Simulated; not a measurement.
# Ni3Pt (Pm-3m): notebook

Runs on Ni3Pt. Level: PBEsol. Tasks: phonons, elastic constants.

Everything below comes from runs of the program. Logs are shortened: lines on timing, memory, paths and dates and some standing lists are left out, and cuts for length are marked.

## (1) Starting point

It takes space group Pm-3m (No. 221, cubic). Conventional cell: a = 3.625 Å, b = 3.625 Å, c = 3.625 Å, α = 90.00°, β = 90.00°, γ = 90.00°. Pt (site symmetry m-3m) is surrounded by 12 Ni at 2.56 Å. Ni (site symmetry 4/mmm) has 4 Pt at 2.56 Å and 8 Ni at 2.56 Å as nearest neighbours.

The cell comes from a database or a generator and needn't be the stable form of this composition.

## (2) Phonons, PBEsol, collinear spin, ferromagnetic start

Input file input.yaml:

```yaml
crystal:
  lattice:
    - [3.62456679, 0.0, 0.0]
    - [0.0, 3.62456679, 0.0]
    - [0.0, 0.0, 3.62456679]
  atoms:
    - { symbol: Pt, position: [0.0, 0.0, 0.0] }
    - { symbol: Ni, position: [0.5, 0.5, 0.0], spin: 1.0 }
    - { symbol: Ni, position: [0.0, 0.5, 0.5], spin: 1.0 }
    - { symbol: Ni, position: [0.5, 0.0, 0.5], spin: 1.0 }
hamiltonian:
  xc: pbesol
  pseudopotentials: { kind: paw }
magnetization:
  spin_polarized: true
kpoints:
  mp_grid: { grid: [6, 6, 6] }
scf:
  occupations: { method: fermi_dirac, width: 0.05 }
phonons:
  method: dfpt
```

Potentials or basis: built-in PAW.

On the command line:

```console
$ dft run input.yaml --threads 2 --pin off --max-ram 5632MiB --backend cpu --events-out ev --progress --plain --runs-dir out
```

Standard output:

```text
Warning: RAYON_NUM_THREADS=2 ignored (pool sized by the plan → 2); use --threads N
zone centre: on kpoints.mp_grid the ground state, and the responses unless they are solved on pairs of k-points, stand on 64 of the mesh's 216 k-points, reduced under 8 symmetry operations, with k and −k counted as one. Each operation leaves every solved displacement unchanged or reverses it
Engine: dft, x86_64-unknown-linux-gnu
Pseudopotentials: kind: paw
Pseudopotential: Pt, paw, valence charge 18, recommended cutoff 420 eV (normal), Pt.paw
Pseudopotential: Ni, paw, valence charge 18, recommended cutoff 420 eV (normal), Ni.paw
Functional definition: PBEsol
  exchange = pbesol_x
  correlation = pbesol_c
Crystal: 4 atoms, lattice volume = 47.618 Å³
Basis set: ecut = 420 eV, 925 PW (Γ), exchange–correlation on 50×50×50 points (8 copies of the dense FFT grid, shifted against one another)
Bands: 45, of which v1, the nominal top of the filled ones, is band 36 counted from 1 (35 counted from 0)
Symmetry: 48 space group operations
Space group: Pm-3m (ITA 221), of the structure as read, at distance tolerance 3.6e-5 Å
Magnetic group: BNS 221.92 (UNI 1594), of the structure as read, at distance tolerance 3.6e-5 Å
k-points: 20 of 216
Non-local potential: Pt, projectors of the file, l = 0: 3, l = 1: 2, l = 2: 2, l = 3: 1
Non-local potential: Ni, projectors of the file, l = 0: 3, l = 1: 2, l = 2: 3, l = 3: 1
PAW form: soft (Blöchl's): semilocal exchange-correlation on the pseudo side does not see the compensation charge
PAW frozen core: Pt, regenerated for the run's functional, and the local potential with it (the file was generated under x = pbe(κ = 0.804, μ = 0.2195149727645171), c = pbe(β = 0.06672455060314922))
PAW frozen core: Ni, regenerated for the run's functional, and the local potential with it (the file was generated under x = pbe(κ = 0.804, μ = 0.2195149727645171), c = pbe(β = 0.06672455060314922))
PAW one-centre angular grid: Pt, 590 points (default); XC on 64 Gauss nodes
PAW one-centre angular grid: Ni, 590 points (default); XC on 64 Gauss nodes
[... 21 lines left out ...]
SCF iter   9: F=-29799.003459 eV  HF=-29799.003459 eV  |F-HF|=0.00e0  |Δ(HF+E_count)|=  7.28e-12  Δρ=4.28e-8 (↑8.18e-9 ↓4.28e-8)  dr2=7.25e-13  dr2_m=2.29e-13  M=2.508 μB ∫|m|=2.738 μB  ethr=1.00e-12  ⟨swp⟩=3.0  Hψ=20278  notcnv=0
SCF 2 converged in 9 iterations: F = -29799.003459 eV  dr2 = 7.25e-13
DFPT response loops at Γ: preconditioner auto → Kerker (q_TF=auto, 2.923 Å⁻¹) (partly filled bands, converged f_vac=0.000); β = 1.00, the filter's whole step (`scf.mixing.beta` (0.30) is not read by the response loops under this deck's `scf.mixing.preconditioner`; to damp them name `kerker` or `kerker_dos`, under which they read `scf.mixing.beta`, and type it under 1.00, their step now; both keys bind the ground state too); Broyden in place of MSR1
SCF converged after 9 iterations
Magnetization: 2.5080 μB (37.2540 up, 34.7460 down)
Absolute magnetization: 2.7404 μB (∫|ρ↑−ρ↓|, with the PAW one-centre terms)
Spin contamination: 0.0228 ħ² per cell (⟨S²⟩ above its minimum at these occupations)
Per-site moments (μB) at R_I (Å): [(0.3482647025067172, 1.0572192493799297), (0.7515922923726185, 1.0572192493799297), (0.7515922923726194, 1.0572192493799297), (0.7515922923726175, 1.0572192493799297)]
Free energy (F): -29799.003459 eV
Harris-Foulkes:  -29799.003459 eV  (|F-HF|=0.00e0)
Internal energy: -29798.946497 eV  (E = F + TS)
E sigma→0 (E₀):  -29798.974978 eV
Entropy (-TS):   -0.056962 eV (-14.241 meV/atom)
Fermi energy:    19.711003 eV
--- Per-component energies (eV) ---
  E_band       = -961.449980
  E_kinetic    = 1485.023567
  E_local      = -11893.049176  (includes V_loc(G=0)·N_el)
  E_nonlocal   = 2114.392669
  E_hartree    = 4913.110316
  E_xc         = -513.941499
  E_vxc        = -630.608407  (∫ρ·V_xc dr)
  E_paw        = -14102.238888  (= ΣΔE_a)
  E_vpaw       = -1863.431129  (= ΣTr[D̂ρ^β])
  E_aug_tail   = 0.001787  (compensation charges beyond the density's cutoff)
  E_ewald      = -11803.124121
  E_core_change = 0.878848  (= ΣΔE_core)
  E_smearing   = -0.056962  (= −TS)
  E_closure    = -0.000000  (closes the sum)
  Σ components = -29799.003459   (vs F -29799.003459, Δ=0.00e0)
--- Band table (eV; the first three rows and the last of 128) ---
  k-point 0 ↑: bands = ["-83.6487", "-83.6260", "-83.6260", "-78.9784", "-44.2210", "-44.2210", "-44.2210", "-44.1694", "-44.1694", "-44.1694", "-44.1037", "-44.1037", "-44.1037", "-33.1740", "-33.1740", "-33.1740", "10.1093", "13.6277", "13.6277", "14.5661", "14.5661", "14.5661", "15.2012", "17.0897", "17.0897", "17.0897", "18.3425", "18.3425", "18.9753", "19.0586", "19.0586", "19.0586", "19.3832", "19.3832", "19.7638", "19.7638", "19.7638", "21.8117", "21.8117", "21.8117", "27.8766", "29.9316", "29.9316", "32.1074", "32.1074"]
  k-point 1 ↑: bands = ["-83.6473", "-83.6273", "-83.6260", "-78.9784", "-44.2169", "-44.2169", "-44.2145", "-44.1705", "-44.1705", "-44.1697", "-44.1103", "-44.1065", "-44.1065", "-33.1772", "-33.1743", "-33.1743", "10.4757", "13.7967", "13.8181", "14.6712", "14.7061", "14.7061", "15.3118", "16.9559", "17.1907", "17.1907", "18.2136", "18.3894", "18.4912", "18.4912", "18.8519", "19.0589", "19.1510", "19.1850", "19.1850", "19.2542", "19.7556", "20.3819", "23.0274", "23.0274", "28.4400", "29.5897", "31.2717", "31.8684", "31.8684"]
  k-point 2 ↑: bands = ["-83.6438", "-83.6307", "-83.6259", "-78.9784", "-44.2071", "-44.2071", "-44.1982", "-44.1743", "-44.1743", "-44.1702", "-44.1271", "-44.1123", "-44.1123", "-33.1837", "-33.1749", "-33.1749", "11.4816", "14.0298", "14.1868", "14.9290", "15.0996", "15.0996", "15.6468", "16.6399", "17.2815", "17.2815", "17.5471", "17.5471", "17.8615", "18.2487", "18.4399", "18.5453", "18.5869", "18.5869", "18.6568", "19.0382", "19.0594", "19.7408", "25.1210", "25.1210", "28.7854", "28.9775", "30.0188", "30.0188", "30.9400"]
  k-point 63 ↓: bands = ["-82.7067", "-82.7067", "-82.7067", "-78.7705", "-43.3334", "-43.3242", "-43.3242", "-43.3242", "-43.2270", "-43.2270", "-43.2270", "-43.1925", "-43.1925", "-32.9306", "-32.9306", "-32.9306", "13.8816", "13.8816", "13.8816", "14.9065", "16.7438", "16.7438", "17.7262", "17.7262", "17.7262", "17.9538", "17.9538", "17.9538", "19.0510", "19.3003", "19.3003", "19.3003", "19.7504", "19.7504", "19.7504", "20.0441", "20.0441", "20.0441", "20.0506", "20.0506", "24.7050", "26.5026", "26.5026", "26.5026", "38.6530"]
--- Phonons (Γ-DFPT): 3 representative perturbations + reference, on 64 of 216 k-points (Σ response iterations 9) ---
  k mesh reduced under 8 symmetry operations, with k and −k counted as one. Each operation leaves every solved displacement unchanged or reverses it
  ASR residual: 4.941e-4 → 0.000e0 eV/Å²; symmetrization residual: 4.669e-6 eV/Å²
  ASR residual per site (eV/Å²): 6.80e-5 4.94e-4 4.94e-4 4.94e-4
  Γ frequencies (cm⁻¹): 0.00 0.00 0.00 157.53 157.53 157.53 218.93 218.93 218.93 254.97 254.97 254.97
  non-analytic LO–TO correction: not included (Born effective charges unavailable; polar crystals: no LO–TO splitting at Γ)
```

Wall time 53 s (2 threads of Intel Xeon Platinum 8375C at 2.90GHz (Ice Lake), shared host); peak memory 1.1 GiB.

What came out:

```yaml
Free_energy: -29799.0035 eV
Band_gap_on_the_k_mesh: none (metal or under the smearing width)
Net_moment: 2.51 μB per cell
Absolute_moment: 2.74 μB per cell
Site_moments: Pt +0.35; Ni +0.75 μB
Highest_phonon_frequency_at_Γ: 255 cm⁻¹
```

Levels at points of the mesh, in eV from the Fermi level:
Spin up:
```
              k point  band 33  band 34  band 35  band 36  band 37  band 38  band 39  band 40  band 41  band 42
   (0.00, 0.00, 0.00)    -0.33    -0.33     0.05     0.05     0.05     2.10     2.10     2.10     8.17    10.22
  (0.00, 0.00, -0.50)    -1.51    -1.43    -1.08    -0.80    -0.65     0.02     7.33     7.33     8.34     8.34
  (0.00, -0.50, 0.00)    -1.51    -1.43    -1.08    -0.80    -0.65     0.02     7.33     7.33     8.34     8.34
 (0.00, -0.50, -0.50)    -1.66    -1.48    -1.39    -1.39     0.63     0.63     1.13     2.14    10.16    11.23
  (-0.50, 0.00, 0.00)    -1.51    -1.43    -1.08    -0.80    -0.65     0.02     7.33     7.33     8.34     8.34
 (-0.50, 0.00, -0.50)    -1.66    -1.48    -1.39    -1.39     0.63     0.63     1.13     2.14    10.16    11.23
 (-0.50, -0.50, 0.00)    -1.66    -1.48    -1.39    -1.39     0.63     0.63     1.13     2.14    10.16    11.23
(-0.50, -0.50, -0.50)    -0.41    -0.41    -0.41    -0.40    -0.40    -0.38    -0.38    -0.38     4.44     6.47
```
Spin down:
```tsv
k point	band 31	band 32	band 33	band 34	band 35	band 36	band 37	band 38	band 39	band 40
(0.00, 0.00, 0.00)	0.25	0.25	0.29	0.29	0.78	0.78	0.78	2.11	2.11	2.11
(0.00, 0.00, -0.50)	-0.89	-0.89	-0.86	-0.82	-0.35	-0.23	0.25	0.76	7.56	7.56
(0.00, -0.50, 0.00)	-0.89	-0.89	-0.86	-0.82	-0.35	-0.23	0.25	0.76	7.56	7.56
(0.00, -0.50, -0.50)	-1.11	-1.11	-0.75	-0.67	-0.67	-0.62	1.28	1.28	1.74	2.49
(-0.50, 0.00, 0.00)	-0.89	-0.89	-0.86	-0.82	-0.35	-0.23	0.25	0.76	7.56	7.56
(-0.50, 0.00, -0.50)	-1.11	-1.11	-0.75	-0.67	-0.67	-0.62	1.28	1.28	1.74	2.49
(-0.50, -0.50, 0.00)	-1.11	-1.11	-0.75	-0.67	-0.67	-0.62	1.28	1.28	1.74	2.49
(-0.50, -0.50, -0.50)	-0.41	-0.41	0.04	0.04	0.04	0.33	0.33	0.33	0.34	0.34
```

Phonon frequencies in cm⁻¹ (negative: imaginary):
```csv
q point,frequencies
"(0.000, 0.000, 0.000)",0 0 0 158 158 158 219 219 219 255 255 255
```

Caveat: the PAW data sets come from PBE, with cores solved anew for the run's functional, which leaves a small shift of forces and pressure. Spin-orbit coupling is left out, which matters for the levels of Pt.

## (3) Elastic constants, PBEsol, collinear spin, ferromagnetic start

Changes to input.yaml since step 2:

```diff
@@ -19,3 +19,7 @@
   occupations: { method: fermi_dirac, width: 0.05 }
-phonons:
-  method: dfpt
+output:
+  forces: true
+  stress: true
+elastic:
+  mode: clamped_ion
+  stencil: two_point
```

Potentials or basis: built-in PAW.

On the command line:

```console
$ dft run input.yaml --threads 2 --pin off --max-ram 5632MiB --backend cpu --events-out ev --progress --plain --runs-dir out
```

Standard output:

```text
Warning: RAYON_NUM_THREADS=2 ignored (pool sized by the plan → 2); use --threads N
[... 7 set-up lines as earlier in the session ...]
Crystal: 4 atoms, lattice volume = 47.618 Å³
Basis set: ecut = 420 eV, 925 PW (Γ), exchange–correlation on 50×50×50 points (8 copies of the dense FFT grid, shifted against one another)
Bands: 45, of which v1, the nominal top of the filled ones, is band 36 counted from 1 (35 counted from 0)
[... 2 set-up lines as earlier in the session ...]
Magnetic group: BNS 221.92 (UNI 1594), of the structure as read, at distance tolerance 3.6e-5 Å
k-points: 20 of 216
[... 1 set-up line as earlier in the session ...]
[... 157 lines left out ...]
  k-point 2 ↑: bands = ["-83.6438", "-83.6307", "-83.6260", "-78.9784", "-44.2071", "-44.2071", "-44.1982", "-44.1743", "-44.1743", "-44.1702", "-44.1271", "-44.1123", "-44.1123", "-33.1837", "-33.1749", "-33.1749", "11.4816", "14.0298", "14.1868", "14.9290", "15.0996", "15.0996", "15.6468", "16.6399", "17.2815", "17.2815", "17.5471", "17.5471", "17.8615", "18.2487", "18.4399", "18.5453", "18.5869", "18.5869", "18.6568", "19.0382", "19.0594", "19.7408", "25.1210", "25.1210", "28.7854", "28.9775", "30.0188", "30.0188", "30.9400"]
  k-point 19 ↓: bands = ["-82.7067", "-82.7067", "-82.7067", "-78.7705", "-43.3334", "-43.3242", "-43.3242", "-43.3242", "-43.2270", "-43.2270", "-43.2270", "-43.1925", "-43.1925", "-32.9306", "-32.9306", "-32.9306", "13.8816", "13.8816", "13.8816", "14.9065", "16.7438", "16.7438", "17.7262", "17.7262", "17.7262", "17.9538", "17.9538", "17.9538", "19.0510", "19.3003", "19.3003", "19.3003", "19.7504", "19.7504", "19.7504", "20.0441", "20.0441", "20.0441", "20.0506", "20.0506", "24.7050", "26.5026", "26.5026", "26.5026", "38.6530"]
--- Elastic constants: 2 strain directions × 2 members + reference (group order 48) ---
  dense FFT box of the reference and of every strained cell: 25×25×25
  strains applied: 11, 23; error gains: componentwise 1.00 (the most a stress slope's error grows in a printed constant), spectral 1.73 (1 for all six strains in a standard setting)
  C = ∂σ_k/∂η_j (tension-positive GPa; Voigt order 11 22 33 23 13 12):
       291.595    169.016    169.016     -0.000     -0.000     -0.000
       169.016    291.595    169.016     -0.000     -0.000     -0.000
       169.016    169.016    291.595     -0.000     -0.000     -0.000
         0.000     -0.000     -0.000    133.511     -0.000      0.000
        -0.000     -0.000      0.000      0.000    133.511      0.000
        -0.000      0.000     -0.000      0.000      0.000    133.511
  reference stress σ⁰ (GPa):      4.425      4.425      4.425     -0.000     -0.000      0.000
  C* (energy form; C + prestress term) asymmetry max|C*_kj − C*_jk| = 1.137e-13 GPa — a small one proves nothing (zero by symmetry where the batch's group is 432, −43m or m−3m); a large one is finite-difference/SCF noise where every solve meets its electron count
  moduli (Voigt/Reuss/Hill, GPa): K = 209.88/209.88/209.88   G = 104.62/90.74/97.68   E = 253.69   ν = 0.299
  mechanically stable: yes (min eigenvalue of sym C = 122.58 GPa)
  strain η (Voigt 11):  stress-route row diagonal C_11 = 291.59 GPa, energy-path curvature d²(F+E_count+ΔE)/dδ²/Ω₀ = 292.62 GPa
         δ    σ_11 (GPa)             F (eV)   n_scf  n_hpsi   n_pw
    -2.000e-3       3.8411      -29799.0059381      17   87952    952
     2.000e-3       5.0075      -29799.0006678      20  103399    952
  strain η (Voigt 23):  stress-route row diagonal C_44 = 133.51 GPa, energy-path curvature d²(F+E_count+ΔE)/dδ²/Ω₀ = 131.60 GPa
         δ    σ_23 (GPa)             F (eV)   n_scf  n_hpsi   n_pw
    -2.000e-3      -0.2670      -29799.0033943      12  103961    952
     2.000e-3       0.2670      -29799.0033943      12  105647    952
```

elastic_members.tsv:

```text
[... 18 lines left out ...]
3	2.0000000000e-3	4.4261953504e0	4.4250583302e0	4.4250583302e0	2.6702181377e-1	9.7276669688e-16	1.6676000518e-15	-2.9799003394e4	-2.9798974913e4	12	105647	952	nan	nan	0.0000000000e0	-5.8253908520e-2	-5.7726033378e-2	-5.7726033378e-2	-1.1241769772e-4	1.1874593468e-19	1.1874593468e-19	-2.9677049099e-5	0.0000000000e0
```

Run time: 31 s. Hardware: 2 threads of Intel Xeon Platinum 8375C at 2.90GHz (Ice Lake), shared host; peak memory 0.56 GiB.

What came out:

```yaml
Free_energy: -29799.0035 eV
Pressure: -4.4 GPa
Band_gap_on_the_k_mesh: none (metal or under the smearing width)
Net_moment: 2.51 μB per cell
Absolute_moment: 2.74 μB per cell
Site_moments: Pt +0.35; Ni +0.75 μB
Clamped-ion_elastic_constants_C11_C12_C44: 292, 169, 134 GPa
Voigt_bulk_modulus: 210 GPa
```

Elastic tensor in Voigt notation (GPa, ions clamped, in the Cartesian axes of the cell as first typed):
```
292 169 169   0   0   0
169 292 169   0   0   0
169 169 292   0   0   0
  0   0   0 134   0   0
  0   0   0   0 134   0
  0   0   0   0   0 134
```

Caveat: the cell is more than 3 GPa from zero pressure, which shifts response properties; elastic constants of metals need much finer meshes, so these are rough; the PAW data sets come from PBE, with cores solved anew for the run's functional, which leaves a small shift of forces and pressure.
